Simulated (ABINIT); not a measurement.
Runs of ABINIT 10.8.3 (patched build) on SnSe2. It takes space group P-3m1 (No. 164, trigonal). Conventional cell: a = 3.811 Å, b = 3.811 Å, c = 6.136 Å, α = 90.00°, β = 90.00°, γ = 120.00°. Around Sn (site symmetry -3m) lie 6 Se at 2.68 Å. Around Se (site symmetry 3m) lie 3 Sn at 2.68 Å. 

```csv
level,dispersion computed by,gap on the mesh (eV),pressure (GPa),relaxed volume (Å³/atom),largest force (eV/Å)
PBE+D3,simple-dftd3 1.7.0,0.68,0.2,26.74,0.03
PBE,-,(b),0.0,(a),0.01
PBE+D3(BJ),simple-dftd3 1.7.0,0.61,0.2,25.88,0.04
PBE+D4,dftd4 4.3.1,0.61,0.3,25.83,0.04
```

Alike in all rows: task relaxation of cell and atoms; potentials or basis JTH PAW PBE v2.0; no spin polarisation; cell relaxed; k mesh 5 × 5 × 3; cutoff (eV) 599; smearing fermi-dirac 0.05 eV.

Q: Estimate the missing entries.

A: (a) 30.10; (b) 0.88.

Caveats: spin-orbit coupling is left out, which moves the levels of the heavy elements; an odd mesh through Γ misses points on the zone boundary, where band edges often lie; the volume moved by over 15 % (some runs); this functional lacks dispersion, which binds the layers, so the pressure and a relaxed spacing across them are unreliable, and here the layers came unbound (some runs).

A k mesh can miss the band edges, and the runs leave out spin-orbit coupling on Se, Sn.

Wall-clock times with 3 atoms in the input: PBE+D3 cell relaxation, 72 s; PBE+D4 cell relaxation, 3.6 min; PBE+D3(BJ) cell relaxation, 3.6 min; PBE cell relaxation, 4.9 min. They ran on one thread of Arm Neoverse V2. The times give a sense of scale, and aren't a controlled comparison. The hosts were shared with other jobs.
